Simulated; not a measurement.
**Two runs on W**

The geometry is COD entry 1534935, unchecked; take it as a test cell.

First run: DFT, PBE, all-electron LAPW, scalar-relativistic.

Command: `dft run input.yaml --threads 1 --pin off --max-ram 2048MiB --backend cpu --events-out ev --progress --plain --runs-dir out` The run took 20 s on 1 thread of Arm Neoverse V1, with other jobs on the host, peak memory 0.37 GiB.

```yaml
crystal:
  lattice:
    - [0.0, 2.03, 2.03]
    - [2.03, 0.0, 2.03]
    - [2.03, 2.03, 0.0]
  atoms:
    - { symbol: W, position: [0.0, 0.0, 0.0] }
kpoints:
  mp_grid: { grid: [14, 14, 14] }
scf:
  occupations: { method: fermi_dirac, width: 0.05 }
hamiltonian:
  xc: pbe
  pseudopotentials:
    kind: all_electron
    lapw: { basis_error: 0.00025 }
    nuclear_model: point
output:
  forces: true
  stress: true
  eigenvalues: true
```

Result: converged; pressure -4.59 GPa; no gap on the k mesh; 8 SCF iterations.

No spin–orbit coupling, which matters for the heavy atoms here.

The input is then changed:

```diff
@@ -11,5 +11,5 @@
   occupations: { method: fermi_dirac, width: 0.05 }
 hamiltonian:
-  xc: pbe
+  xc: r2scan
   pseudopotentials:
     kind: all_electron
@@ -20,3 +20,5 @@
   stress: true
   eigenvalues: true
+basis:
+  xc_grid: 2
```

(1) Predict the outcome of the changed run.

Answers

(1) It converged; pressure -8.78 GPa; no gap on the k mesh; 9 SCF iterations.
